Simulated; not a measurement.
Al$_{3}$Ni$_{5}$: why energy differences converge before total energies

These are results of DFT PBE, scalar-relativistic, plane waves, PAW, not measurements.

```xyz
8
Lattice="3.2778 -3.7005 0.0000 3.2778 3.7005 0.0000 0.0000 0.0000 3.7253" Properties=species:S:1:pos:R:3 pbc="T T T"
Al    3.2778    0.0000    0.0000
Al    3.2778   -2.0629    1.8626
Al    3.2778    2.0629    1.8626
Ni    0.0000    0.0000    0.0000
Ni    1.6389    1.8502    0.0000
Ni    1.6389   -1.8502    0.0000
Ni    1.8087    0.0000    1.8626
Ni    4.7470    0.0000    1.8626
```

The Γ-centred k-mesh is 8×8×10, the occupation rule is Gaussian smearing, 0.1 eV and the spin treatment is unpolarised.

A second cell has all atoms moved and the lattice slightly strained:

```yaml
crystal:
  lattice:
    - [3.27042, -3.67192, 0.02198]
    - [3.28833, 3.68778, -0.01585]
    - [0.00348, -0.01904, 3.79455]
  atoms:
    - { symbol: Al, position: [0.51013, 0.50675, 0.99207] }
    - { symbol: Al, position: [0.78195, 0.22802, 0.52425] }
    - { symbol: Al, position: [0.24530, 0.78010, 0.45326] }
    - { symbol: Ni, position: [0.98955, 0.99710, 0.03295] }
    - { symbol: Ni, position: [0.00421, 0.50201, 0.98481] }
    - { symbol: Ni, position: [0.48853, 0.00876, 0.99240] }
    - { symbol: Ni, position: [0.29540, 0.26689, 0.52525] }
    - { symbol: Ni, position: [0.69195, 0.75320, 0.46108] }
```

It ran on a 6×6×8 mesh, another than the first cell's, which shifts the difference by nearly the same amount at every cutoff. Both were run at several values of the cutoff; energies per atom at zero smearing, errors against the largest value (600 eV), which isn't proved converged itself.

```
cutoff error, first cell (meV) error, second cell (meV)
200 eV                  9520.89                   9517.16
250 eV                  1604.00                   1582.85
300 eV                   197.28                    198.77
350 eV                    14.75                     15.07
420 eV                     1.37                      1.40
```

Question: At the largest value the second cell lies 101.07 meV/atom above the first. What is the error of that difference at each value, and where does each quantity come within 1 meV/atom?

Answer: The error of the difference is the second cell's error less the first's:
```csv
cutoff,difference (meV),its error (meV)
200 eV,97.33,-3.73
250 eV,79.91,-21.15
300 eV,102.56,1.49
350 eV,101.38,0.31
420 eV,101.09,0.02
```

No value below the largest brings the first cell's total energy within 1 meV/atom, while the difference is there from 350 eV on. Most of the error cancels, by a factor of about 76 in the median. A missing short wave mostly misdescribes the region near each nucleus, which both cells share; what doesn't cancel comes largely from the change of volume and bonding.

Time and hardware: 12 timed runs behind this (PBE single point; inputs of 8 atoms) took 14 s to 1.9 min of wall time each (median 40 s), on 2 threads of Intel Xeon at 2.5 GHz (Skylake/Cascade Lake). Launch command: `dft run input.yaml --threads 2 --pin off --max-ram 5120MiB --backend cpu --events-out ev --progress --plain --runs-dir out`. The hosts were shared, and the program was a development build.
